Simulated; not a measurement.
## How the vibrations of BiTe change with volume

Computed with DFT PBEsol, scalar-relativistic, plane waves, PAW. Plane waves to 420 eV; Γ-centred k mesh 12×12×12; Fermi-Dirac smearing of 0.15 eV. No spin polarisation. Phonons by linear response, acoustic sum rule imposed.

Equilibrium structure at this level:
```
CELL_PARAMETERS angstrom
0.00000 3.20058 3.20058
3.20058 0.00000 3.20058
3.20058 3.20058 0.00000
ATOMIC_POSITIONS crystal
Bi 0.00000 0.00000 0.00000
Te 0.50000 0.50000 0.50000
```

In a metal, frequencies depend on the k mesh and the smearing, soft modes most. Spin–orbit coupling is left out, which can shift energies with elements as heavy as these.

Cells at 0.98 and 1.02 times the equilibrium volume were relaxed in shape and atoms as far as symmetry leaves them free; γ = −d ln ν / d ln V, modes matched by rank.

(1) Give the optical frequencies at Γ (cm⁻¹) at the three volumes and the mode Grüneisen parameters.

(2) What pressures hold the two strained cells, and what bulk modulus follows?

## Answers

(1)
```tsv
0.98 V	V	1.02 V	γ	degeneracy
103	97	91	3.16	3
```

(2) 1.13 GPa at 0.98 V and -1.01 GPa at 1.02 V, so B = −dP/d ln V ≈ 53 GPa.

Timing: 6 of the runs behind this needed 3.1 to 39 s of wall time each (median 25 s), on one thread of Intel Xeon 6975P-C (Granite Rapids) or Intel Xeon Platinum 8488C (Sapphire Rapids). The hosts were shared, so the times are rough. The program was a development build.
